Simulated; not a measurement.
# Cu: relaxing cell and atoms and phonons, part 1 of 2

Aim: for Cu, 2 runs in a chain (relaxing cell and atoms and phonons).

Method: DFT PBEsol, scalar-relativistic, plane waves, PAW.

**Measured values to compare with.**

From “Multiple origins of extra electron diffractions in fcc metals”, 2023, arxiv:2311.10326, for a bulk crystal of Cu at 300 K: lattice constant a 3.615 Å.

The results are compared with them further down.

### Step 1. Starting point

It takes space group Fm-3m (No. 225, cubic). Conventional cell: a = 3.610 Å, b = 3.610 Å, c = 3.610 Å, α = 90.00°, β = 90.00°, γ = 90.00°. Cu (site symmetry m-3m) is surrounded by 12 Cu at 2.55 Å.

As a file:

```
Cu
1.0
     0.00000    1.80500    1.80500
     1.80500    0.00000    1.80500
     1.80500    1.80500    0.00000
Cu
1
Direct
  0.00000 0.00000 0.00000
```

### Step 2. Relaxing cell and atoms: Cu, no spin

File input.yaml:

```yaml
crystal:
  lattice:
    - [0.0, 1.805, 1.805]
    - [1.805, 0.0, 1.805]
    - [1.805, 1.805, 0.0]
  atoms:
    - { symbol: Cu, position: [0.0, 0.0, 0.0] }
scf:
  occupations: { method: gaussian, width: 0.1 }
output:
  forces: true
  stress: true
  eigenvalues: true
  write_density: true
  write_potential: true
  elf: true
  volumetric_format: npy
hamiltonian:
  xc: pbesol
  pseudopotentials: { kind: paw, paw: { folder: soft_1 } }
relax:
  f_tol: 0.003
  max_steps: 60
  cell: { stress_tol: 0.02 }
kpoints:
  mp_grid: { grid: [20, 20, 20] }
```

On the command line:

```bash
dft run input.yaml --threads 8 --pin off --max-ram 16384MiB --backend cpu --events-out ev --progress --plain --runs-dir out
```

The program printed:

```text
Warning: <dir> the record states the generating functional pbe (its physics header spells it `PBE`), which answers neither for hamiltonian.xc's functional nor for the pbesol family's — results may be inconsistent (PPs are generated against a specific XC)
Warning: RAYON_NUM_THREADS=8 ignored (pool sized by the plan → 8); use --threads N
Engine: dft, x86_64-unknown-linux-gnu
Pseudopotentials: kind: paw
Pseudopotential: Cu, paw, valence charge 19, recommended cutoff 420 eV (normal), <dir>
Functional definition: PBEsol
  exchange = pbesol_x
  correlation = pbesol_c
Crystal: 1 atoms, lattice volume = 11.761 Å³
Basis set: ecut = 420 eV, 259 PW (Γ), exchange–correlation on 36×36×36 points (8 copies of the dense FFT grid, shifted against one another)
Bands: 14, of which v1, the nominal top of the filled ones, is band 10 counted from 1 (9 counted from 0)
Symmetry: 48 space group operations
Space group: Fm-3m (ITA 225), of the structure as read, at distance tolerance 2.3e-5 Å
k-points: 256 of 8000
Non-local potential: Cu, projectors of the file, l = 0: 3, l = 1: 2, l = 2: 3, l = 3: 1
PAW form: soft (Blöchl's): semilocal exchange-correlation on the pseudo side does not see the compensation charge
PAW frozen core: Cu, regenerated for the run's functional, and the local potential with it (the file was generated under x = pbe(κ = 0.804, μ = 0.2195149727645171), c = pbe(β = 0.06672455060314922))
PAW one-centre angular grid: Cu, 590 points (default); XC on 64 Gauss nodes
Initial density: superposition of atomic densities (chi_scale 0.1, normalization cell)
Initial wavefunctions: pseudopotential atomic-orbital guess
Functional: x = pbesol(κ = 0.804, μ = 0.12345679012345678), c = pbesol(β = 0.046)
SCF iter   1: F=—  HF=-6589.859107 eV  |F-HF|=—  |Δ(HF+E_count)|=         —  Δρ=2.93e-1  dr2=5.99e0  ethr=3.10e-3  ⟨swp⟩=4.9  Hψ=17154  notcnv=0
preconditioner: auto → none  [metal: Δε(μ)=0.024 eV  Ē_g=15.790 eV  σ=0.100 eV  W_gap=0.13  n_scr=0 (ndim 8)  ℏωp=35.9 eV  f_vac=0.000  D(μ)=0.59/eV (n_scr^D=0)]
SCF iter   2: F=—  HF=-6588.790865 eV  |F-HF|=—  |Δ(HF+E_count)|=    1.07e0  Δρ=3.67e-2  dr2=1.18e-1  ethr=3.10e-3  ⟨swp⟩=2.6  Hψ=8657  notcnv=0  defer=88
SCF iter   3: F=—  HF=-6588.775467 eV  |F-HF|=—  |Δ(HF+E_count)|=   1.54e-2  Δρ=1.87e-2  dr2=2.78e-2  ethr=6.22e-4  ⟨swp⟩=1.0  Hψ=5010  notcnv=0  defer=88
SCF iter   4: F=—  HF=-6588.772776 eV  |F-HF|=—  |Δ(HF+E_count)|=   2.69e-3  Δρ=8.83e-4  dr2=3.16e-5  ethr=1.46e-4  ⟨swp⟩=1.0  Hψ=3481  notcnv=0  defer=88
SCF iter   5: F=—  HF=-6588.772826 eV  |F-HF|=—  |Δ(HF+E_count)|=   4.98e-5  Δρ=1.15e-4  dr2=8.40e-7  ethr=1.67e-7  ⟨swp⟩=2.0  Hψ=5085  notcnv=0  defer=88
SCF iter   6: F=—  HF=-6588.772825 eV  |F-HF|=—  |Δ(HF+E_count)|=   8.85e-7  Δρ=3.41e-5  dr2=7.99e-8  ethr=5.26e-10  ⟨swp⟩=9.8  Hψ=26734  notcnv=0
SCF iter   7: F=-6588.772825 eV  HF=-6588.772825 eV  |F-HF|=8.91e-11  |Δ(HF+E_count)|=   3.55e-9  Δρ=2.50e-6  dr2=4.33e-10  ethr=4.21e-10  ⟨swp⟩=5.6  Hψ=14718  notcnv=0
SCF 1 converged in 7 iterations: F = -6588.772825 eV  dr2 = 4.33e-10
relax step   1: F+E_penalty+E_count = -6588.77282489 eV  Δ(F+E_penalty+E_count) = +0.000e0 eV  max|allowed force component| = 0.000e0 eV/Å  Δτ_max = 0.0000 Å  P = -5.955 GPa  Ω = 11.761 Å³  (7 SCF iters, dr2 threshold 1.00e-7 eV, accepted)
Crystal: 1 atoms, lattice volume = 11.527 Å³
Basis set: ecut = 420 eV, 229 PW (Γ), exchange–correlation on 36×36×36 points (8 copies of the dense FFT grid, shifted against one another)
Initial density: handed on by an earlier stage of this run
Initial wavefunctions: those handed on with the density
iter 1 solved again at ethr=2.48e-5 eV; its pass at ethr=3.10e-3 eV (dr2=4.70e-3 eV) is discarded
SCF iter   1: F=—  HF=-6588.780568 eV  |F-HF|=—  |Δ(HF+E_count)|=         —  Δρ=7.98e-3  dr2=4.58e-3  ethr=2.48e-5  ⟨swp⟩=1.0  Hψ=20279  notcnv=0
preconditioner: auto → none  [metal: Δε(μ)=0.065 eV  Ē_g=17.261 eV  σ=0.100 eV  W_gap=0.34  n_scr=0 (ndim 8)  ℏωp=36.3 eV  f_vac=0.000  D(μ)=0.27/eV (n_scr^D=0)]
SCF iter   2: F=—  HF=-6588.779655 eV  |F-HF|=—  |Δ(HF+E_count)|=   9.13e-4  Δρ=7.87e-4  dr2=1.92e-5  ethr=2.41e-5  ⟨swp⟩=2.2  Hψ=4931  notcnv=0
SCF iter   3: F=—  HF=-6588.779622 eV  |F-HF|=—  |Δ(HF+E_count)|=   3.29e-5  Δρ=3.77e-4  dr2=1.34e-5  ethr=1.01e-7  ⟨swp⟩=2.0  Hψ=6031  notcnv=0
SCF iter   4: F=—  HF=-6588.779621 eV  |F-HF|=—  |Δ(HF+E_count)|=   1.41e-6  Δρ=1.72e-4  dr2=2.77e-6  ethr=7.04e-8  ⟨swp⟩=2.0  Hψ=5000  notcnv=0
SCF iter   5: F=—  HF=-6588.779621 eV  |F-HF|=—  |Δ(HF+E_count)|=   4.35e-7  Δρ=4.32e-5  dr2=1.75e-7  ethr=1.46e-8  ⟨swp⟩=2.5  Hψ=4880  notcnv=0
SCF iter   6: F=-6588.779621 eV  HF=-6588.779621 eV  |F-HF|=1.98e-9  |Δ(HF+E_count)|=   2.67e-8  Δρ=5.51e-6  dr2=2.84e-9  ethr=5.26e-10  ⟨swp⟩=7.4  Hψ=16920  notcnv=0
SCF 2 converged in 6 iterations: F = -6588.779621 eV  dr2 = 2.84e-9
relax step   2: F+E_penalty+E_count = -6588.77962141 eV  Δ(F+E_penalty+E_count) = -6.797e-3 eV  max|allowed force component| = 0.000e0 eV/Å  Δτ_max = 0.0000 Å  P = -3.042 GPa  Ω = 11.527 Å³  energy of the carried Pulay correction = +1.577e-4 eV  (6 SCF iters, dr2 threshold 1.00e-7 eV, accepted)
Crystal: 1 atoms, lattice volume = 11.291 Å³
iter 1 solved again at ethr=2.49e-5 eV; its pass at ethr=3.10e-3 eV (dr2=4.74e-3 eV) is discarded
SCF iter   1: F=—  HF=-6588.782831 eV  |F-HF|=—  |Δ(HF+E_count)|=         —  Δρ=8.11e-3  dr2=4.63e-3  ethr=2.49e-5  ⟨swp⟩=1.0  Hψ=20362  notcnv=0
preconditioner: auto → none  [metal: Δε(μ)=0.048 eV  Ē_g=17.511 eV  σ=0.100 eV  W_gap=0.25  n_scr=0 (ndim 8)  ℏωp=36.7 eV  f_vac=0.000  D(μ)=0.27/eV (n_scr^D=0)]
SCF iter   2: F=—  HF=-6588.781902 eV  |F-HF|=—  |Δ(HF+E_count)|=   9.30e-4  Δρ=8.35e-4  dr2=2.04e-5  ethr=2.44e-5  ⟨swp⟩=2.3  Hψ=4948  notcnv=0
SCF iter   3: F=—  HF=-6588.781869 eV  |F-HF|=—  |Δ(HF+E_count)|=   3.27e-5  Δρ=3.85e-4  dr2=1.34e-5  ethr=1.07e-7  ⟨swp⟩=2.0  Hψ=6031  notcnv=0
SCF iter   4: F=—  HF=-6588.781868 eV  |F-HF|=—  |Δ(HF+E_count)|=   7.84e-7  Δρ=1.76e-4  dr2=2.77e-6  ethr=7.04e-8  ⟨swp⟩=2.5  Hψ=5133  notcnv=0
SCF iter   5: F=—  HF=-6588.781869 eV  |F-HF|=—  |Δ(HF+E_count)|=   6.83e-7  Δρ=4.45e-5  dr2=1.78e-7  ethr=1.46e-8  ⟨swp⟩=2.1  Hψ=4782  notcnv=0
SCF iter   6: F=-6588.781869 eV  HF=-6588.781869 eV  |F-HF|=1.90e-9  |Δ(HF+E_count)|=   4.40e-8  Δρ=5.71e-6  dr2=2.94e-9  ethr=5.26e-10  ⟨swp⟩=7.4  Hψ=17338  notcnv=0
SCF 3 converged in 6 iterations: F = -6588.781869 eV  dr2 = 2.94e-9
relax step   3: F+E_penalty+E_count = -6588.78186890 eV  Δ(F+E_penalty+E_count) = -2.247e-3 eV  max|allowed force component| = 0.000e0 eV/Å  Δτ_max = 0.0000 Å  P = +0.272 GPa  Ω = 11.291 Å³  energy of the carried Pulay correction = +3.191e-4 eV  (6 SCF iters, dr2 threshold 1.00e-7 eV, accepted)
Crystal: 1 atoms, lattice volume = 11.309 Å³
iter 1 solved again at ethr=1.48e-7 eV; its pass at ethr=3.10e-3 eV (dr2=2.81e-5 eV) is discarded
SCF iter   1: F=—  HF=-6588.781878 eV  |F-HF|=—  |Δ(HF+E_count)|=         —  Δρ=6.22e-4  dr2=2.73e-5  ethr=1.48e-7  ⟨swp⟩=1.0  Hψ=19762  notcnv=0
preconditioner: auto → none  [metal: Δε(μ)=0.066 eV  Ē_g=17.541 eV  σ=0.100 eV  W_gap=0.34  n_scr=0 (ndim 8)  ℏωp=36.6 eV  f_vac=0.000  D(μ)=0.27/eV (n_scr^D=0)]
SCF iter   2: F=—  HF=-6588.781881 eV  |F-HF|=—  |Δ(HF+E_count)|=   2.29e-6  Δρ=7.57e-4  dr2=3.19e-5  ethr=1.44e-7  ⟨swp⟩=2.1  Hψ=5126  notcnv=0
SCF iter   3: F=—  HF=-6588.781872 eV  |F-HF|=—  |Δ(HF+E_count)|=   8.63e-6  Δρ=5.37e-5  dr2=2.73e-7  ethr=1.44e-7  ⟨swp⟩=2.0  Hψ=4832  notcnv=0
SCF iter   4: F=-6588.781872 eV  HF=-6588.781872 eV  |F-HF|=3.29e-8  |Δ(HF+E_count)|=   2.18e-8  Δρ=2.43e-5  dr2=1.47e-8  ethr=5.26e-10  ⟨swp⟩=8.0  Hψ=21561  notcnv=0
SCF 4 converged in 4 iterations: F = -6588.781872 eV  dr2 = 1.47e-8
relax step   4: F+E_penalty+E_count = -6588.78187191 eV  Δ(F+E_penalty+E_count) = -3.013e-6 eV  max|allowed force component| = 0.000e0 eV/Å  Δτ_max = 0.0000 Å  P = +0.003 GPa  Ω = 11.309 Å³  energy of the carried Pulay correction = +3.066e-4 eV  (4 SCF iters, dr2 threshold 1.00e-7 eV, accepted)
Initial wavefunctions: pseudopotential atomic-orbital guess (no wavefunctions were taken with the density)
iter 1 solved again at ethr=1.52e-9 eV; its pass at ethr=3.10e-3 eV (dr2=2.88e-7 eV) is discarded
SCF iter   1: F=—  HF=-6588.781533 eV  |F-HF|=—  |Δ(HF+E_count)|=         —  Δρ=7.15e-5  dr2=1.87e-7  ethr=1.52e-9  ⟨swp⟩=3.2  Hψ=28447  notcnv=0
preconditioner: auto → none  [metal: Δε(μ)=0.066 eV  Ē_g=17.539 eV  σ=0.100 eV  W_gap=0.34  n_scr=0 (ndim 8)  ℏωp=36.6 eV  f_vac=0.000  D(μ)=0.27/eV (n_scr^D=0)]
SCF iter   2: F=—  HF=-6588.781533 eV  |F-HF|=—  |Δ(HF+E_count)|=   4.75e-8  Δρ=2.34e-4  dr2=3.18e-6  ethr=9.86e-10  ⟨swp⟩=2.0  Hψ=6033  notcnv=0
SCF iter   3: F=—  HF=-6588.781534 eV  |F-HF|=—  |Δ(HF+E_count)|=   1.12e-6  Δρ=2.61e-4  dr2=4.12e-6  ethr=9.86e-10  ⟨swp⟩=2.0  Hψ=6035  notcnv=0
SCF iter   4: F=—  HF=-6588.781533 eV  |F-HF|=—  |Δ(HF+E_count)|=   1.28e-6  Δρ=2.34e-6  dr2=2.46e-10  ethr=9.86e-10  ⟨swp⟩=2.0  Hψ=6034  notcnv=0
SCF iter   5: F=—  HF=-6588.781533 eV  |F-HF|=—  |Δ(HF+E_count)|=  4.46e-11  Δρ=6.75e-7  dr2=1.62e-11  ethr=1.30e-12  ⟨swp⟩=2.1  Hψ=4954  notcnv=0
SCF iter   6: F=-6588.781533 eV  HF=-6588.781533 eV  |F-HF|=1.82e-12  |Δ(HF+E_count)|=  3.64e-12  Δρ=4.68e-8  dr2=1.43e-13  ethr=1.00e-12  ⟨swp⟩=4.0  Hψ=11936  notcnv=0
SCF 5 converged in 6 iterations: F = -6588.781533 eV  dr2 = 1.43e-13
relax step   5: F+E_penalty+E_count = -6588.78153265 eV  Δ(F+E_penalty+E_count) = +3.393e-4 eV  max|allowed force component| = 0.000e0 eV/Å  Δτ_max = 0.0000 Å  P = +0.021 GPa  Ω = 11.309 Å³  stress off target by 2.08e-2 GPa  SCF on the basis re-selected at this cell (its energy is not comparable with the rows above)  (6 SCF iters)
basis re-selected at this cell: Δ(F+E_penalty+E_count) = +3.393e-4 eV, ΔP = +0.018 GPa vs the last step (what re-selecting the basis moved, of the pressure what is left beyond the Pulay correction that the steps carried, after the strain that the cell walked since its last selection, with what the two solves' SCF thresholds leave and, on support functions, any second-order correction that the steps lacked; it is no measure of the basis error at this ecutwfc). This SCF's stress stands 2.08e-2 GPa from its target on what of the cell is left free (relax.cell.stress_tol is 2.00e-2 GPa) and its largest allowed force component is 0.00e0 eV/Å (relax.f_tol is 3.00e-3 eV/Å): not within both, so this SCF does not close the relaxation
Crystal: 1 atoms, lattice volume = 11.311 Å³
iter 1 solved again at ethr=9.03e-10 eV; its pass at ethr=3.10e-3 eV (dr2=1.72e-7 eV) is discarded
SCF iter   1: F=—  HF=-6588.781532 eV  |F-HF|=—  |Δ(HF+E_count)|=         —  Δρ=4.85e-5  dr2=1.67e-7  ethr=9.03e-10  ⟨swp⟩=1.0  Hψ=19747  notcnv=0
preconditioner: auto → none  [metal: Δε(μ)=0.066 eV  Ē_g=17.537 eV  σ=0.100 eV  W_gap=0.34  n_scr=0 (ndim 8)  ℏωp=36.6 eV  f_vac=0.000  D(μ)=0.27/eV (n_scr^D=0)]
SCF iter   2: F=—  HF=-6588.781532 eV  |F-HF|=—  |Δ(HF+E_count)|=   6.09e-7  Δρ=5.95e-5  dr2=1.96e-7  ethr=8.78e-10  ⟨swp⟩=2.1  Hψ=5124  notcnv=0
SCF iter   3: F=—  HF=-6588.781532 eV  |F-HF|=—  |Δ(HF+E_count)|=   5.27e-8  Δρ=4.07e-6  dr2=1.59e-9  ethr=8.78e-10  ⟨swp⟩=2.0  Hψ=4827  notcnv=0
SCF iter   4: F=-6588.781532 eV  HF=-6588.781532 eV  |F-HF|=2.06e-10  |Δ(HF+E_count)|=  1.00e-10  Δρ=1.98e-6  dr2=9.83e-11  ethr=5.68e-12  ⟨swp⟩=5.0  Hψ=13560  notcnv=0
SCF 6 converged in 4 iterations: F = -6588.781532 eV  dr2 = 9.83e-11
relax step   6: F+E_penalty+E_count = -6588.78153175 eV  Δ(F+E_penalty+E_count) = +8.974e-7 eV  max|allowed force component| = 0.000e0 eV/Å  Δτ_max = 0.0000 Å  P = +0.000 GPa  Ω = 11.311 Å³  energy of the carried Pulay correction = -9.887e-7 eV  (4 SCF iters, dr2 threshold 1.08e-9 eV, accepted)
iter 1 solved again at ethr=9.95e-11 eV; its pass at ethr=3.10e-3 eV (dr2=1.89e-8 eV) is discarded
SCF iter   1: F=—  HF=-6588.781532 eV  |F-HF|=—  |Δ(HF+E_count)|=         —  Δρ=1.84e-6  dr2=8.13e-11  ethr=9.95e-11  ⟨swp⟩=3.8  Hψ=30178  notcnv=0
SCF iter   2: F=—  HF=-6588.781532 eV  |F-HF|=—  |Δ(HF+E_count)|=   6.26e-7  Δρ=1.17e-6  dr2=3.71e-11  ethr=1.00e-12  ⟨swp⟩=2.0  Hψ=5000  notcnv=0
SCF iter   3: F=—  HF=-6588.781532 eV  |F-HF|=—  |Δ(HF+E_count)|=  6.64e-11  Δρ=3.45e-7  dr2=6.54e-12  ethr=1.00e-12  ⟨swp⟩=2.0  Hψ=4995  notcnv=0
SCF iter   4: F=—  HF=-6588.781532 eV  |F-HF|=—  |Δ(HF+E_count)|=  2.73e-11  Δρ=8.17e-7  dr2=3.51e-11  ethr=1.00e-12  ⟨swp⟩=2.2  Hψ=4972  notcnv=0
SCF iter   5: F=-6588.781532 eV  HF=-6588.781532 eV  |F-HF|=9.09e-13  |Δ(HF+E_count)|=  3.64e-12  Δρ=6.36e-8  dr2=2.14e-13  ethr=1.00e-12  ⟨swp⟩=3.0  Hψ=13125  notcnv=0
SCF 7 converged in 5 iterations: F = -6588.781532 eV  dr2 = 2.14e-13
relax step   7: F+E_penalty+E_count = -6588.78153175 eV  Δ(F+E_penalty+E_count) = -5.366e-11 eV  max|allowed force component| = 0.000e0 eV/Å  Δτ_max = 0.0000 Å  P = +0.000 GPa  Ω = 11.311 Å³  stress off target by 2.49e-4 GPa  SCF on the basis re-selected at this cell (its energy is not comparable with the rows above)  (5 SCF iters)
basis re-selected at this cell: Δ(F+E_penalty+E_count) = -5.366e-11 eV, ΔP = +0.000 GPa vs the last step (what re-selecting the basis moved, of the pressure what is left beyond the Pulay correction that the steps carried, after the strain that the cell walked since its last selection, with what the two solves' SCF thresholds leave and, on support functions, any second-order correction that the steps lacked; it is no measure of the basis error at this ecutwfc). This SCF's stress stands 2.49e-4 GPa from its target on what of the cell is left free (relax.cell.stress_tol is 2.00e-2 GPa) and its largest allowed force component is 0.00e0 eV/Å (relax.f_tol is 3.00e-3 eV/Å): within both
SCF converged after 5 iterations
Free energy (F): -6588.781532 eV
Harris-Foulkes:  -6588.781532 eV  (|F-HF|=9.09e-13)
Internal energy: -6588.780200 eV  (E = F + TS)
E sigma→0 (E₀):  -6588.780866 eV
Entropy (-TS):   -0.001332 eV (-1.332 meV/atom)
Fermi energy:    17.065339 eV
--- Per-component energies (eV) ---
  E_band       = -353.754459
  E_kinetic    = 262.897112
  E_local      = -4422.727317  (includes V_loc(G=0)·N_el)
  E_nonlocal   = 890.309750
  E_hartree    = 1871.809212
  E_xc         = -69.115203
  E_vxc        = -89.593944  (∫ρ·V_xc dr)
  E_paw        = -1777.855087  (= ΣΔE_a)
  E_vpaw       = -738.259248  (= ΣTr[D̂ρ^β])
  E_aug_tail   = 0.000803  (compensation charges beyond the density's cutoff)
  E_ewald      = -3344.305673
  E_core_change = 0.206203  (= ΣΔE_core)
  E_smearing   = -0.001332  (= −TS)
  E_closure    = 0.000000  (closes the sum)
  Σ components = -6588.781532   (vs F -6588.781532, Δ=0.00e0)
--- Forces (eV/Å), atoms counted from 1 ---
  atom   1  Cu    -0.00000000    -0.00000000     0.00000000
  max |Σ_I F_I| component: 1.97e-31 eV/Å
--- Stress (GPa, compression-positive) ---
        0.000249       0.000000       0.000000
        0.000000       0.000249      -0.000000
        0.000000      -0.000000       0.000249
  P = ⅓ Tr σ = 0.0002 GPa (0.002 kbar)
--- Band table (eV; the first three rows and the last of 256) ---
  k-point 0: bands = ["-95.2636", "-52.7149", "-52.7149", "-52.7149", "7.3230", "13.9563", "13.9563", "13.9563", "14.8584", "14.8584", "40.0403", "42.9015", "42.9015", "42.9015"]
  k-point 1: bands = ["-95.2631", "-52.7180", "-52.7153", "-52.7153", "7.4169", "13.9349", "13.9753", "13.9753", "14.8507", "14.8507", "39.5721", "41.6110", "42.5865", "42.5865"]
  k-point 2: bands = ["-95.2619", "-52.7271", "-52.7167", "-52.7167", "7.6958", "13.8754", "14.0261", "14.0261", "14.8334", "14.8334", "37.5936", "40.8690", "41.9840", "41.9840"]
  k-point 255: bands = ["-95.2402", "-52.8005", "-52.8005", "-52.7646", "12.7349", "13.3914", "13.3914", "14.8083", "15.6262", "23.4122", "23.4122", "25.5941", "26.2157", "45.8860"]
--- Relaxed structure (5 steps of the walk, 5 accepted, 2 SCFs on fresh bases) ---
  F+E_penalty+E_count = -6588.78153175 eV   max|allowed force component| = 0.000e0 eV/Å   (the final SCF, on the basis selected at the relaxed cell)
  cell:  # Å, volume = 11.3107 Å³
    - [-5.80991835909114e-34, 1.7816373974111346, 1.7816373974111346]
    - [1.7816373974111346, 2.5476860302177523e-34, 1.7816373974111346]
    - [1.7816373974111346, 1.7816373974111346, 5.592966957983051e-35]
  atoms:
    - { symbol: Cu, position: [0.0, 0.0, 0.0] }
```

Run time: 1.5 s. Hardware: 8 threads of AMD EPYC 9R45 (Zen 5), shared host; peak memory 0.4 GiB.

Relaxation path:

```csv
step,energy from step 1 (eV/cell),largest force component (eV/Å),pressure (GPa),volume (Å³)
1,0.0000,0.0000,-5.96,11.76
2,-0.0068,0.0000,-3.04,11.53
3,-0.0090,0.0000,0.27,11.29
4,-0.0090,0.0000,0.00,11.31
5,-0.0087,0.0000,0.02,11.31
6,-0.0087,0.0000,0.00,11.31
7,-0.0087,0.0000,0.00,11.31
```

Step 1 is the start. Steps 5, 7 each repeat the geometry before them on a plane-wave basis chosen anew, so the energy can jump there without any move.

Lengths and angles in the start's conventional setting:

|  | before | after | change |
| --- | --- | --- | --- |
| a (Å) | 3.610 | 3.563 | -1.3 % |
| b (Å) | 3.610 | 3.563 | -1.3 % |
| c (Å) | 3.610 | 3.563 | -1.3 % |
| volume (Å³/atom) | 11.76 | 11.31 | -3.8 % |
| shortest distance (Å) | 2.553 | 2.520 | -1.3 % |
| space group (0.01 Å) | Fm-3m | Fm-3m | same |

Forces and stress were held to the start's 48 operations: a distortion of lower symmetry was not tested.

The maps below are laid out on this run's own conventional cell (a, b, c = 3.563, 3.563, 3.563 Å).

Density in a lattice plane of the grid's cell (edges 3.56 and 3.56 Å, at 0.000 of the third edge), which holds Cu.

Ten even steps from ' ' (0.16 e/Å³) to '@' (79.50 e/Å³):
```
**++--..                                  ..--++
::::..                                      ..::
                                                
                                                
                                                
                                                
                                                
                    ..::::::..                  
                  ..--++**++--..                
                  ..==##@@##==..                
                  ..--++**++--..                
                    ..::::::..                  
                                                
                                                
                                                
                                                
                                                
::::..                                      ..::
**++--..                                  ..--++
@@##==..                                  ..==##
```
Columns run along the first of these edges and rows up along the second, over one cell in 24 and 20 even steps from the bottom left corner. Atoms in the plane (fractional): Cu at (0.00, 0.00), Cu at (0.50, 0.50).

ELF in the same plane.

Values, 12 rows by 12 columns:
```
0.49 0.28 0.15 0.17 0.21 0.24 0.24 0.24 0.21 0.17 0.15 0.29
0.15 0.15 0.16 0.19 0.24 0.21 0.19 0.21 0.23 0.19 0.16 0.15
0.16 0.17 0.19 0.21 0.19 0.17 0.16 0.17 0.19 0.21 0.19 0.17
0.19 0.21 0.24 0.19 0.16 0.15 0.15 0.15 0.16 0.19 0.23 0.21
0.24 0.24 0.21 0.17 0.15 0.28 0.49 0.29 0.15 0.17 0.21 0.24
0.24 0.24 0.19 0.16 0.15 0.49 0.88 0.49 0.15 0.16 0.19 0.24
0.24 0.24 0.21 0.17 0.15 0.29 0.49 0.28 0.15 0.17 0.21 0.24
0.19 0.21 0.23 0.19 0.16 0.15 0.15 0.15 0.16 0.19 0.24 0.21
0.16 0.17 0.19 0.21 0.19 0.17 0.16 0.17 0.19 0.21 0.19 0.17
0.15 0.15 0.16 0.19 0.23 0.21 0.19 0.21 0.24 0.19 0.16 0.15
0.49 0.29 0.15 0.17 0.21 0.24 0.24 0.24 0.21 0.17 0.15 0.28
0.88 0.49 0.15 0.16 0.19 0.24 0.24 0.24 0.19 0.16 0.15 0.49
```
Columns run along the first of these edges and rows up along the second, over one cell in 12 and 12 even steps from the bottom left corner. Atoms in the plane (fractional): Cu at (0.00, 0.00), Cu at (0.50, 0.50).

Both are smooth fields of the valence electrons: close to the nuclei they are not physical.

(Continued in part 2 of 2.)
